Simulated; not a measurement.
Level of theory: DFT PBE, scalar-relativistic, plane waves, PAW. Settings: cutoff 420 eV, Γ-centred meshes no coarser than 0.19 Å⁻¹ for metals and 0.3 Å⁻¹ for insulators (2π included), Gaussian smearing.

All energies are static (0 K, no zero-point motion). Only the structures computed here compete, so a lower one can exist. The k mesh leaves about 4 meV/atom of noise in metals. No run is spin-polarised.

23 distinct structures were compared, and only named types are asked about.

Which is lower for Zr, the samarium (9R) or the dhcp structure, and by how much?

The samarium (9R) structure, by 23 meV/atom. It takes 23.4 Å³/atom against 23.4.

Which is lower for Zr, the beta-tungsten (A15) or the fcc structure, and by how much?

The fcc structure, by 97 meV/atom. It takes 23.2 Å³/atom against 23.0.

Which is lower for Zr, the omega or the samarium (9R) structure, and by how much?

The omega structure, by 25 meV/atom. It takes 23.1 Å³/atom against 23.4.

Run times: 49 of the runs behind this (PBE cell relaxation) took 3.2 s to 13 min of wall time each (median 35 s), on 1 to 8 threads of various Arm Neoverse and Intel Xeon processors (where recorded). Some hosts were shared, so the times are rough. The program was a development build.
